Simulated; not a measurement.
# PtS (P4_2/mmc): reference runs

How does PtS come out in PBE? The cell is run as given and disturbed.

Everything below comes from runs of the program. Logs are shortened: lines on timing, memory, paths and dates and some standing lists are left out, and cuts for length are marked.

### Step 1. The structure

Symmetry: P4_2/mmc, No. 131, tetragonal system. The conventional cell has a = 3.494 Å, b = 3.494 Å, c = 6.116 Å, α = 90.00°, β = 90.00°, γ = 90.00°. Around Pt (site symmetry mmm) lie 4 S at 2.32 Å. Around S (site symmetry -4m2) lie 4 Pt at 2.32 Å.

The cell comes from a database or a generator and needn't be the stable form of this composition.

### Step 2. Single point, PBE

Contents of input.yaml:

```yaml
crystal:
  lattice:
    - [3.49446173, 0.0, 0.0]
    - [0.0, 3.49446173, 0.0]
    - [0.0, 0.0, 6.11629389]
  atoms:
    - { symbol: Pt, position: [0.0, 0.5, 0.0] }
    - { symbol: Pt, position: [0.5, 0.0, 0.5] }
    - { symbol: S, position: [0.0, 0.0, 0.25] }
    - { symbol: S, position: [0.0, 0.0, 0.75] }
kpoints:
  mp_grid: { grid: [8, 8, 5] }
scf:
  occupations: { method: fermi_dirac, width: 0.05 }
hamiltonian:
  xc: pbe
  pseudopotentials: { kind: all_electron, lapw: { basis_error: 0.001 } }
output:
  forces: true
  stress: true
  eigenvalues: true
  populations: true
```

Potentials or basis: all-electron LAPW, scalar-relativistic.

The run is started by

```
> dft run input.yaml --threads 2 --pin off --max-ram 6144MiB --backend cpu --events-out ev --progress --plain --runs-dir out
```

Standard output:

```text
Warning: RAYON_NUM_THREADS=2 ignored (pool sized by the plan → 2); use --threads N
Pt: projections on atomic orbitals take those of the free atom 1s2 2s2 2p6 3s2 3p6 3d10 4s2 4p6 4d10 4f14 5s2 5p6 5d9 6s1, of charge +0.00 (hamiltonian.pseudopotentials.projection_atoms)
S: projections on atomic orbitals take those of the free atom 1s2 2s2 2p6 3s2 3p4, of charge +0.00 (hamiltonian.pseudopotentials.projection_atoms)
LAPW: plane waves up to 8.959 Å⁻¹, error target 1.0e-3 eV per atom; small_component_spin mean_spin; S in spheres of 1.006 Å, 14 of its electrons in bands, Dirac shells []; Pt in spheres of 1.316 Å, 42 of its electrons in bands, Dirac shells [] (how accurate: hamiltonian.pseudopotentials.lapw.basis_error, Limitations)
Engine: dft, aarch64-unknown-linux-gnu
Pseudopotentials: kind: all_electron
Pseudopotential: Pt, LAPW, valence charge 42, lapw/all_electron/scalar/gaussian/Pt, Koelling and Harmon's equation, gaussian nucleus
Pseudopotential: S, LAPW, valence charge 14, lapw/all_electron/scalar/gaussian/S, Koelling and Harmon's equation, gaussian nucleus
Functional definition: PBE
  parameter kappa = 0.804
  parameter beta = 0.06672455060314922
  exchange = pbe_x(kappa = kappa, mu = beta*pi^2/3)
  correlation = pbe_c(beta = beta)
Crystal: 4 atoms, lattice volume = 74.688 Å³
Basis set: ecut = 305.7940020097704 eV, 861 PW (Γ), exchange–correlation at level 2
Bands: 68, of which v1, the nominal top of the filled ones, is band 56 counted from 1 (55 counted from 0)
Symmetry: 16 space group operations
Space group: P42/mmc (ITA 131), of the structure as read, at distance tolerance 4.2e-5 Å
k-points: 45 of 320
Non-local potential: Pt, projectors of the file, none
Non-local potential: S, projectors of the file, none
Initial density: superposition of atomic densities (chi_scale 0.1, normalization cell, long waves kept (reshape's long-wave potential 0.00 eV rms))
Initial wavefunctions: plane waves of lowest kinetic energy (no species holds an atomic orbital)
Functional: x = pbe(κ = 0.804, μ = 0.2195149727645171), c = pbe(β = 0.06672455060314922)
[... 21 lines left out ...]
Fermi energy:    15.193342 eV
--- Per-component energies (eV) ---
  E_band       = -10070.429271
  E_kinetic    = 1159602.690141
  E_xc         = -20784.823001
  E_electrostatic = -2162459.597789  (all electrons and nuclei)
  E_smearing   = -0.000108  (= −TS)
  E_closure    = 0.000000  (closes the sum)
  E_atoms      = -1023619.600545  (free atoms, spherical and without spin; not in F)
  Σ components = -1023641.730757   (vs F -1023641.730757, Δ=0.00e0)
  Basis errors (estimates in eV, not in F): energy 4.7e-4 per atom: plane waves 4.2e-4 (2.5e-4 summed), levels above the bands 6.5e-99, relativity 7.4e-8, radial functions 4.5e-5, core shells 5.2e-7; eigenvalues (radial functions only) 1.6e-6; not estimated: angular momenta, meshes, grids; target (lapw.basis_error) 1.0e-3; muffin-tin radii S 1.006 Å, Pt 1.316 Å
--- Forces (eV/Å), atoms counted from 1 ---
  atom   1  Pt    -0.00000000     0.00000000     0.00000000
  atom   2  Pt    -0.00000000    -0.00000000     0.00000000
  atom   3  S      0.00000000     0.00000000     0.00000000
  atom   4  S      0.00000000     0.00000000     0.00000000
  max |Σ_I F_I| component: 1.04e-17 eV/Å
--- Stress (GPa, compression-positive) ---
        2.703165       0.000000       0.000000
        0.000000       2.703165       0.000000
        0.000000       0.000000       2.484237
  P = ⅓ Tr σ = 2.6302 GPa (26.302 kbar)
--- Band table (eV; the first three rows and the last of 45) ---
  k-point 0: bands = ["-288.1611", "-288.1611", "-288.0117", "-288.0117", "-287.9237", "-287.9237", "-287.8981", "-287.8981", "-287.8880", "-287.8880", "-191.7013", "-191.7013", "-136.5091", "-136.5091", "-136.4783", "-136.4783", "-136.4783", "-136.4783", "-83.1989", "-83.1987", "-51.8765", "-51.8764", "-51.8743", "-51.8743", "-51.7497", "-51.7497", "-51.6487", "-51.6487", "-51.6328", "-51.6328", "-51.6059", "-51.6059", "-51.6025", "-51.6025", "-37.7335", "-37.7335", "-37.6530", "-37.6432", "-36.9270", "-36.9270", "-0.4683", "1.6786", "6.1400", "8.6961", "8.6961", "10.6949", "11.6117", "12.0332", "12.2002", "12.2002", "12.7678", "12.7678", "12.8049", "13.0423", "13.1099", "13.4622", "18.3502", "18.3502", "18.5513", "20.1709", "21.9280", "22.0375", "22.5051", "22.5051", "25.0320", "25.7658", "27.4089", "28.3338"]
  k-point 1: bands = ["-288.1611", "-288.1611", "-288.0117", "-288.0117", "-287.9237", "-287.9237", "-287.8981", "-287.8981", "-287.8880", "-287.8880", "-191.7013", "-191.7013", "-136.5091", "-136.5091", "-136.4784", "-136.4784", "-136.4783", "-136.4783", "-83.1988", "-83.1987", "-51.8765", "-51.8764", "-51.8743", "-51.8743", "-51.7497", "-51.7497", "-51.6487", "-51.6487", "-51.6328", "-51.6328", "-51.6059", "-51.6059", "-51.6025", "-51.6025", "-37.7335", "-37.7335", "-37.6520", "-37.6442", "-36.9270", "-36.9270", "-0.3287", "1.3477", "6.6740", "8.7176", "8.7176", "10.3791", "11.6956", "11.7291", "11.7291", "11.9282", "12.8327", "12.9203", "13.0793", "13.2030", "13.4590", "13.4590", "17.7176", "17.7176", "19.0959", "20.3944", "21.8403", "21.8685", "23.2816", "23.2816", "25.0942", "25.7977", "27.5721", "28.0945"]
  k-point 2: bands = ["-288.1611", "-288.1611", "-288.0117", "-288.0117", "-287.9237", "-287.9237", "-287.8981", "-287.8981", "-287.8880", "-287.8880", "-191.7013", "-191.7013", "-136.5091", "-136.5091", "-136.4784", "-136.4784", "-136.4784", "-136.4784", "-83.1988", "-83.1988", "-51.8764", "-51.8764", "-51.8743", "-51.8743", "-51.7497", "-51.7497", "-51.6487", "-51.6487", "-51.6328", "-51.6328", "-51.6059", "-51.6059", "-51.6025", "-51.6025", "-37.7335", "-37.7335", "-37.6496", "-37.6466", "-36.9270", "-36.9270", "0.0752", "0.6863", "7.9084", "8.7545", "8.7545", "9.3181", "11.3578", "11.3578", "11.8758", "11.9131", "12.7113", "12.8067", "12.9068", "13.0009", "14.3813", "14.3813", "16.6645", "16.6645", "20.1545", "20.7604", "21.4625", "21.5949", "24.7651", "24.7651", "25.3153", "25.6532", "27.0880", "27.0880"]
  k-point 44: bands = ["-288.1611", "-288.1611", "-288.0117", "-288.0117", "-287.9237", "-287.9237", "-287.8981", "-287.8981", "-287.8880", "-287.8880", "-191.7013", "-191.7013", "-136.5091", "-136.5091", "-136.4784", "-136.4784", "-136.4784", "-136.4784", "-83.1983", "-83.1983", "-51.8764", "-51.8764", "-51.8743", "-51.8743", "-51.7497", "-51.7497", "-51.6487", "-51.6487", "-51.6328", "-51.6328", "-51.6059", "-51.6059", "-51.6026", "-51.6026", "-37.7543", "-37.7527", "-37.6446", "-37.6446", "-36.9394", "-36.9386", "1.2976", "1.3497", "8.4124", "8.4124", "9.1083", "9.3297", "9.5039", "9.5039", "11.8859", "12.3197", "12.5753", "12.5753", "13.6765", "13.6765", "14.7324", "14.7324", "16.1862", "17.1464", "17.6890", "18.9348", "20.8307", "20.8307", "23.8554", "23.8554", "25.2792", "26.4062", "27.6233", "27.8299"]
--- Löwdin populations: 4 sites ---
  site symbol       q [e]
     0     Pt     77.7001
     1     Pt     77.7001
     2      S     16.1336
     3      S     16.1336
  spilling = 0.001770 (of n_electrons = 188.000000)
```

Run time: 46 s. Hardware: 2 threads of Arm Neoverse V1, shared host; peak memory 0.69 GiB.

Results:

- Free energy: -1023641.7308 eV
- Pressure: 2.6 GPa
- Band gap on the k mesh: 0.49 eV, direct

Stress tensor (GPa, compression positive):
```
2.70 0.00 0.00
0.00 2.70 0.00
0.00 0.00 2.48
```

Caveat: spin-orbit coupling is left out, which moves the levels of the heavy elements; an odd mesh through Γ misses points on the zone boundary, where band edges often lie.

### Step 3. Single point, PBE (atoms moved at random, drawn with an rms of 0.05 Å)

Edit input.yaml of step 2 so:

```diff
@@ -6,6 +6,6 @@
   atoms:
-    - { symbol: Pt, position: [0.0, 0.5, 0.0] }
-    - { symbol: Pt, position: [0.5, 0.0, 0.5] }
-    - { symbol: S, position: [0.0, 0.0, 0.25] }
-    - { symbol: S, position: [0.0, 0.0, 0.75] }
+    - { symbol: Pt, position: [0.03214, 0.514937, 0.003486] }
+    - { symbol: Pt, position: [0.494337, 0.00818, 0.500578] }
+    - { symbol: S, position: [0.001162, -0.016268, 0.252555] }
+    - { symbol: S, position: [-0.018884, -0.004422, 0.75215] }
 kpoints:
```

Potentials or basis: all-electron LAPW, scalar-relativistic.

The run is started by

```
> dft run input.yaml --threads 2 --pin off --max-ram 6144MiB --backend cpu --events-out ev --progress --plain --runs-dir out
```

Standard output:

```text
Warning: RAYON_NUM_THREADS=2 ignored (pool sized by the plan → 2); use --threads N
Pt: projections on atomic orbitals take those of the free atom 1s2 2s2 2p6 3s2 3p6 3d10 4s2 4p6 4d10 4f14 5s2 5p6 5d9 6s1, of charge +0.00 (hamiltonian.pseudopotentials.projection_atoms)
S: projections on atomic orbitals take those of the free atom 1s2 2s2 2p6 3s2 3p4, of charge +0.00 (hamiltonian.pseudopotentials.projection_atoms)
LAPW: plane waves up to 9.387 Å⁻¹, error target 1.0e-3 eV per atom; small_component_spin mean_spin; S in spheres of 0.974 Å, 14 of its electrons in bands, Dirac shells []; Pt in spheres of 1.266 Å, 48 of its electrons in bands, Dirac shells [] (how accurate: hamiltonian.pseudopotentials.lapw.basis_error, Limitations)
[... 2 set-up lines as earlier in the session ...]
Pseudopotential: Pt, LAPW, valence charge 48, lapw/all_electron/scalar/gaussian/Pt, Koelling and Harmon's equation, gaussian nucleus
[... 6 set-up lines as earlier in the session ...]
Crystal: 4 atoms, lattice volume = 74.688 Å³
[... 50 lines left out ...]
        2.684385      -0.458086       2.299064
       -0.458086       3.254848       1.485650
        2.299064       1.485650       3.465786
  P = ⅓ Tr σ = 3.1350 GPa (31.350 kbar)
--- Band table (eV; the first three rows and the last of 162) ---
  k-point 0: bands = ["-500.7636", "-500.7578", "-500.7399", "-500.7295", "-500.5527", "-500.5437", "-288.1589", "-288.1513", "-288.0107", "-288.0029", "-287.9231", "-287.9160", "-287.8980", "-287.8878", "-287.8875", "-287.8785", "-191.7213", "-191.6657", "-136.5285", "-136.5001", "-136.4977", "-136.4753", "-136.4425", "-136.4410", "-83.2013", "-83.1915", "-51.8749", "-51.8723", "-51.8678", "-51.8641", "-51.7491", "-51.7408", "-51.6480", "-51.6404", "-51.6320", "-51.6250", "-51.6068", "-51.6033", "-51.5959", "-51.5930", "-37.7343", "-37.7336", "-37.6542", "-37.6324", "-36.9384", "-36.9234", "-0.4532", "1.6715", "6.1691", "8.7025", "8.7521", "10.6424", "11.3975", "11.9189", "12.1091", "12.4746", "12.6092", "12.7492", "12.9340", "13.0765", "13.1889", "13.6515", "18.1541", "18.2235", "18.5288", "20.2781", "21.8736", "22.0483", "22.5605", "22.6574", "25.0186", "25.7269", "27.4854", "28.3374", "28.3742"]
  k-point 1: bands = ["-500.7636", "-500.7578", "-500.7399", "-500.7295", "-500.5527", "-500.5437", "-288.1589", "-288.1513", "-288.0107", "-288.0029", "-287.9231", "-287.9160", "-287.8980", "-287.8878", "-287.8875", "-287.8785", "-191.7213", "-191.6657", "-136.5285", "-136.5001", "-136.4977", "-136.4753", "-136.4425", "-136.4410", "-83.2013", "-83.1915", "-51.8749", "-51.8723", "-51.8678", "-51.8641", "-51.7491", "-51.7408", "-51.6480", "-51.6404", "-51.6320", "-51.6250", "-51.6068", "-51.6033", "-51.5959", "-51.5930", "-37.7343", "-37.7336", "-37.6538", "-37.6328", "-36.9384", "-36.9234", "-0.3147", "1.3470", "6.6882", "8.7170", "8.7741", "10.3521", "11.4169", "11.6727", "11.8920", "12.0052", "12.7600", "12.8864", "13.0371", "13.1562", "13.5210", "13.7740", "17.5880", "17.6579", "19.0985", "20.3883", "21.7894", "21.8656", "23.3415", "23.3847", "25.0703", "25.7740", "27.5569", "28.1846", "28.2228"]
  k-point 2: bands = ["-500.7636", "-500.7578", "-500.7399", "-500.7295", "-500.5527", "-500.5437", "-288.1589", "-288.1513", "-288.0107", "-288.0029", "-287.9231", "-287.9160", "-287.8980", "-287.8878", "-287.8875", "-287.8785", "-191.7213", "-191.6657", "-136.5285", "-136.5001", "-136.4977", "-136.4753", "-136.4425", "-136.4410", "-83.2013", "-83.1915", "-51.8749", "-51.8723", "-51.8678", "-51.8641", "-51.7491", "-51.7408", "-51.6480", "-51.6404", "-51.6320", "-51.6250", "-51.6069", "-51.6033", "-51.5959", "-51.5930", "-37.7342", "-37.7337", "-37.6533", "-37.6334", "-36.9384", "-36.9234", "0.0842", "0.6964", "7.8647", "8.7165", "8.8123", "9.4080", "11.2990", "11.3567", "11.8890", "11.8992", "12.6562", "12.7725", "12.9097", "12.9930", "14.3949", "14.5482", "16.5959", "16.6855", "20.1302", "20.6826", "21.4463", "21.5792", "24.7713", "24.8219", "25.2538", "25.6804", "27.0001", "27.1949", "28.1207"]
  k-point 161: bands = ["-500.7636", "-500.7578", "-500.7399", "-500.7295", "-500.5527", "-500.5437", "-288.1589", "-288.1513", "-288.0107", "-288.0029", "-287.9231", "-287.9160", "-287.8980", "-287.8878", "-287.8875", "-287.8785", "-191.7213", "-191.6657", "-136.5285", "-136.5001", "-136.4977", "-136.4753", "-136.4425", "-136.4410", "-83.2008", "-83.1909", "-51.8748", "-51.8723", "-51.8678", "-51.8641", "-51.7491", "-51.7408", "-51.6480", "-51.6404", "-51.6321", "-51.6251", "-51.6068", "-51.6033", "-51.5959", "-51.5931", "-37.7535", "-37.7518", "-37.6506", "-37.6313", "-36.9504", "-36.9353", "1.2759", "1.3821", "8.3518", "8.4118", "9.1410", "9.2322", "9.5255", "9.6427", "11.8712", "12.2930", "12.5782", "12.6036", "13.6918", "13.7571", "14.6879", "14.7269", "16.1669", "17.1335", "17.6578", "18.8873", "20.8366", "20.9026", "23.7543", "23.8657", "25.3673", "26.3610", "27.6586", "27.7979", "29.6219"]
--- Löwdin populations: 4 sites ---
  site symbol       q [e]
     0     Pt     77.6941
     1     Pt     77.6979
     2      S     16.1210
     3      S     16.1488
  spilling = 0.001798 (of n_electrons = 188.000000)
```

Wall time 7.2 min (2 threads of Arm Neoverse V1, shared host); peak memory 1.6 GiB.

Results:

```
Free energy            : -1023641.5280 eV
Pressure               : 3.1 GPa
Largest force          : 2.122 eV/Å
Band gap on the k mesh : 0.47 eV, direct
```

Forces in eV/Å, atoms in the order of the input:
```
Pt  -1.004 -1.850 -0.270
Pt  -0.573 -0.679  0.166
S    0.380  1.520  0.092
S    1.197  1.010  0.012
```

Stress tensor (GPa, compression positive):
```
 2.68 -0.46  2.30
-0.46  3.25  1.49
 2.30  1.49  3.47
```

Levels at points of the mesh, in eV from the valence-band top:
| k point | band 59 | band 60 | band 61 | band 62 | band 63 | band 64 | band 65 | band 66 |
| --- | --- | --- | --- | --- | --- | --- | --- | --- |
| (0.00, 0.00, 0.00) | -1.96 | -1.81 | -1.70 | -1.24 | 3.26 | 3.33 | 3.64 | 5.39 |
| (0.00, -0.50, 0.00) | -2.13 | -0.81 | -0.45 | -0.30 | 1.41 | 2.38 | 3.14 | 5.10 |
| (-0.50, 0.00, 0.00) | -2.06 | -0.92 | -0.48 | -0.15 | 1.43 | 2.26 | 3.17 | 5.05 |
| (-0.50, -0.50, 0.00) | -2.25 | -1.81 | -0.06 | 0.00 | 0.47 | 1.39 | 4.25 | 5.72 |

Caveat: spin-orbit coupling is left out, which moves the levels of the heavy elements; an odd mesh through Γ misses points on the zone boundary, where band edges often lie.
